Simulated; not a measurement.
Zr: the change of pressure and energy less free atoms with volume scale

Results calculated with an electronic-structure code, not measured. Periodic Kohn-Sham DFT of a crystal at fixed atoms, scaled to volume_scale times the given cell; pressure positive in compression, energy less spherical unpolarised free atoms, largest_vzz the field gradient of largest size among the nuclei.

The cell before it is scaled or strained (space group Im-3m, No. 229):
```
cell vectors (Å)
  -1.8100     1.8100     1.8100
   1.8100    -1.8100     1.8100
   1.8100     1.8100    -1.8100
atoms (fractions of the cell vectors)
Zr  0.00000  0.00000  0.00000
```

Settings of every row: method all-electron LAPW; functional PBE; relativity scalar; k mesh 14x14x14; filling fermi-dirac; smearing width 0.08 eV; basis error target 0.5 meV/atom; nucleus gaussian.

Atom start moment: 0 on all atoms.

| row | volume scale | V (Å³/atom) | pressure (GPa) | energy less free atoms (eV/atom) |
| --- | --- | --- | --- | --- |
| 1 | 0.94 | 22.296 | 2.261 | -7.2318 |
| 2 | 0.95 | 22.533 | 1.285 | -7.2344 |
| 3 | 0.96 | 22.77 | 0.349 | -7.2356 |
| 4 | 0.98 | 23.245 | -1.408 | -7.234 |
| 5 | 0.99 | 23.482 | -2.232 | -7.2313 |
| 6 | 1 | 23.719 | -3.022 | -7.2274 |
| 7 | 1.01 | 23.956 | -3.779 | -7.2223 |
| 8 | 1.02 | 24.193 | -4.504 | -7.2162 |
| 9 | 1.04 | 24.668 | -5.866 | -7.2008 |
| 10 | 1.05 | 24.905 | ? | ? |
| 11 | 1.06 | 25.142 | -7.115 | -7.1816 |

Question: what pressure and energy less free atoms should row 10 give?

Worked fit of pressure. Take u = (V_r/V)^(2/3) − 1 with V_r = 23.601 Å³ an atom, which is twice the finite (Eulerian) strain; such expansions in the strain, on which the Birch-Murnaghan equation of state is built, carry the rest volume and the bulk modulus. The shown rows have u = 0.03865, 0.03135, 0.02418, 0.01018, 0.00338, -0.00332, -0.0099, -0.01638, -0.02905, -0.04129. Least squares give pressure = −2.6331 + 117.885 × u + 226.2 × u² GPa; a straight line predicts inner rows, each left out in turn, worse (root mean square 0.12 against 0.00098 GPa). The rows lie off it by 0.000, 0.000, -0.001, 0.002, 0.000, 0.000, -0.001, -0.001, 0.001, 0.000. The pressure vanishes at u = 0.0215, or V = 22.86 Å³ an atom, and there the bulk modulus at fixed shape and fractions is B = −V dP/dV = (2/3)(1 + u) dP/du = 86.9 GPa. The withheld row has u = -0.03522, so the fit gives −2.6331 + 117.885 × (-0.03522) + 226.2 × (-0.03522)² = -6.504 GPa.

The calculation gave -6.504 GPa. The fit meets it to the printed digit.

Worked fit of energy less free atoms. Take u = (V_r/V)^(2/3) − 1 with V_r = 23.601 Å³ an atom, which is twice the finite (Eulerian) strain; such expansions in the strain, on which the Birch-Murnaghan equation of state is built, carry the rest volume and the bulk modulus. The shown rows have u = 0.03865, 0.03135, 0.02418, 0.01018, 0.00338, -0.00332, -0.0099, -0.01638, -0.02905, -0.04129. Least squares give energy less free atoms = −7.22947 − 0.5836 × u + 13.739 × u² − 4.9 × u³ eV/atom; a parabola predicts inner rows, each left out in turn, worse (root mean square 6.5e-05 against 2.5e-05 eV/atom). All shown rows lie on it to the printed digit. Its lowest point lies at u = 0.0215, or V = 22.86 Å³ an atom, and the curvature there gives the bulk modulus at fixed shape and fractions, B = (4/9)(1 + u)² E″(u)/V = 87.3 GPa. The withheld row has u = -0.03522, so the fit gives −7.22947 − 0.5836 × (-0.03522) + 13.739 × (-0.03522)² − 4.9 × (-0.03522)³ = -7.1917 eV/atom.

The calculation gave -7.1917 eV/atom. The fit meets it to the printed digit.

Timing: 11 timed runs behind this took 5.1 to 8 s of wall time each (median 7.1 s), on one thread of Arm Neoverse V2. Launch command: `dft run input.yaml --threads 1 --pin off --max-ram 3072MiB --backend cpu --events-out ev --progress --plain --runs-dir out`. The hosts were shared with other jobs. The program was a development build.
